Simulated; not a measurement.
## LaIrGe3

Computed with an electronic-structure code (plane waves, PAW, 420 eV cutoff): PBE with spin–orbit coupling, two-component spinors, Γ-centred 10×10×10 mesh, 0.05 eV Gaussian smearing. The datasets are the program's generated set soft_2.

```xyz
5
Lattice="-2.2378 2.2378 5.0822 2.2378 -2.2378 5.0822 2.2378 2.2378 -5.0822" Properties=species:S:1:pos:R:3 pbc="T T T"
Ge    2.2378    0.0000    3.4816
Ge    0.0000    2.2378    3.4816
Ge    0.0000    0.0000    0.0057
Ir    0.0000    0.0000    2.4250
La    0.0000    0.0000    5.8837
```

The chain of runs began from a structure of the Materials Project database, expanded in volume; all values here are this work's own. Such entries can be computed or ordered models and not known phases.

Cell and atoms are those of this level's equilibrium.

Path: Γ–X–P–N–Γ–M–S | S0–Γ | X–R | G–M, with Γ = (0.000, 0.000, 0.000), X = (0.000, 0.000, 0.500), P = (0.250, 0.250, 0.250), N = (0.000, 0.500, 0.000), M = (0.500, 0.500, -0.500), S = (0.298, 0.702, -0.298), S0 = (-0.298, 0.298, 0.298), R = (-0.097, 0.097, 0.500), G = (0.500, 0.500, -0.097) in reciprocal vectors of the calculation's cell.

Is it a metal or an insulator, and if it has a gap, where are the band edges on this path?

A metal: bands cross the Fermi level.

Bands as a text map, energy in eV from the Fermi level (dashes), each leg drawn with the same width:
```
  5.57 |*****  *** ***   ***** *****      ****  ****** ****
  5.14 |** ******** ***** *** * ****      ***********   ***
  4.71 |           *  *****    * ** **** **     ******* ***
  4.29 |*************     ***   ****    *************    **
  3.86 |****   **** **   *****        ****  **  ********   
  3.43 | *********** **** *  ******  *******  *************
  3.00 |  * *      ***   * *  ************* *     *********
  2.57 |*********   ********************* *****************
  2.14 |***************************************************
  1.71 |***************************************************
  1.29 |****   *************************  ****    *********
  0.86 |   *         *        *****   **              *****
  0.43 |              **     **   ****  *              **  
  0.00 |*-*-------------**-***----**-***-*--**---------***-
 -0.43 |***          ********   **  * ********        ** **
 -0.86 | **         **  ***             ****       *****   
 -1.29 |********   * **** **** *     ****************** *  
 -1.71 |*********** *** ********  ****   **************  * 
 -2.14 |  ***   ******** **   ******  *** *      *****   **
 -2.57 |******************************  *******************
 -3.00 | ******************* ************ *** *************
 -3.43 |* ************  **  *      ********  ********* **  
 -3.86 |*****      ************    ***********   ********  
 -4.29 |  **      ********     ***********            *****
 -4.71 |*** ****** ****************************************
 -5.14 | *           *    **               **        *     
 -5.57 |  ***       *                          ******      
 -6.00 |     *******                          *            
        Γ    X    P    N    Γ    M    SS     ΓX    RG     M
```

Time and hardware: the run behind this (5 atoms in its input, 2 SCF iterations) took 5.9 min of wall time on 4 threads of Arm Neoverse V2, with a peak memory of 3.8 GiB. Launch command: `dft run input.yaml --threads 4 --pin off --max-ram 7168MiB --backend cpu --events-out ev --progress --plain --runs-dir out`. The host was shared, so the time is rough. The program was a development build.
